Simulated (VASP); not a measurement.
Crystal: KNiF3.

```
Ni F K
1.0
     4.00000    0.00000    4.00000
     0.00000    4.00000    4.00000
     0.00000    0.00000    8.00000
Ni F K
2 6 2
Direct
  0.50000 0.50000 0.75000
  0.50000 0.50000 0.25000
  0.50000 0.50000 0.50000
  0.00000 0.50000 0.00000
  0.50000 0.00000 0.00000
  0.50000 0.50000 0.00000
  0.00000 0.50000 0.50000
  0.50000 0.00000 0.50000
  0.00000 0.00000 0.00000
  0.00000 0.00000 0.50000
```

Base run:

- Program: VASP 6.6.1
- Functional: PBEsol
- Potentials or basis: VASP PAW PBE potentials, release 64 (Ni, F, K_sv)
- Cutoff: 450 eV
- k mesh: 6 × 6 × 5
- Occupations: gaussian, width 0.05 eV
- Spin: collinear spin, ferromagnetic start
- Starting moments: [2.0, 2.0, 0.0, 0.0, 0.0, 0.0, 0.0, 0.0, 0.0, 0.0] μB

Its results: band gap on the k mesh 0.39 eV.

**Question.** The run is repeated on the same cell with these changes: spin from collinear spin, ferromagnetic start to no spin polarisation; further incar settings from ALGO = Normal; EDIFF = 1e-06; NBANDS = 55 to ALGO = Normal; EDIFF = 1e-06; NBANDS = 51. What comes out?

**Answer.** Band gap on the k mesh none (metal or under the smearing width).

Caveats: an odd mesh through Γ misses points on the zone boundary, where band edges often lie (some runs); semilocal functionals often make such compounds metallic where correlation or magnetic order opens a gap, which also shifts bond lengths (some runs).

Timing: of two timed runs behind this (PBEsol single point; inputs of 10 atoms), the shorter needed 6.6 min of wall time and the longer 12 min, on one MPI rank of Intel Xeon Platinum 8488C (Sapphire Rapids). Launch command: `mpirun -np 1 vasp_std > vasp.out`. The hosts were shared, so the times are rough.
